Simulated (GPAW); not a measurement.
K2S:

```
K S
1.0
     0.00000    3.70694    3.70694
     3.70694    0.00000    3.70694
     3.70694    3.70694    0.00000
K S
2 1
Direct
  0.25000 0.25000 0.25000
  0.75000 0.75000 0.75000
  0.00000 0.00000 0.00000
```

The cell is a database's computed one.

Program: GPAW 26.7.0. Alike in all runs: no spin polarisation; cell as given; k mesh 6 × 6 × 6; cutoff (eV) 600; smearing fermi-dirac 0.05 eV.

Task: Order these runs on this cell by their band gap on the k mesh, lowest first.
A. level r2SCAN; potentials or basis GPAW PAW data sets (gpaw-data 1.2.1), pw; band path GXWKGLUWLK,UX; band points 100
B. level LDA; potentials or basis the program's PAW data sets (release 1.2.1) made for this functional, pw; band path GXWKGLUWLK,UX; band points 100
C. level TB-mBJ; potentials or basis GPAW PAW data sets for LDA (gpaw-data 1.2.1), pw
D. level PBE; potentials or basis GPAW PAW data sets (gpaw-data 1.2.1), pw; band path GXWKGLUWLK,UX; band points 100

Result: B (2.10 eV), D (2.37 eV), A (2.75 eV), C (4.90 eV).

Caveats: a model potential gives levels but no total energy (some runs).

A k mesh can miss the band edges.

Wall time of the runs with 3 atoms in the input: PBE band structure, 88 s; LDA band structure, 1.7 min; TB-mBJ single point, 2.1 min; r2SCAN band structure, 4.3 min. They ran on one thread of Intel Xeon 6975P-C (Granite Rapids). The times give a sense of scale, and aren't a controlled comparison. The hosts were shared with other jobs.
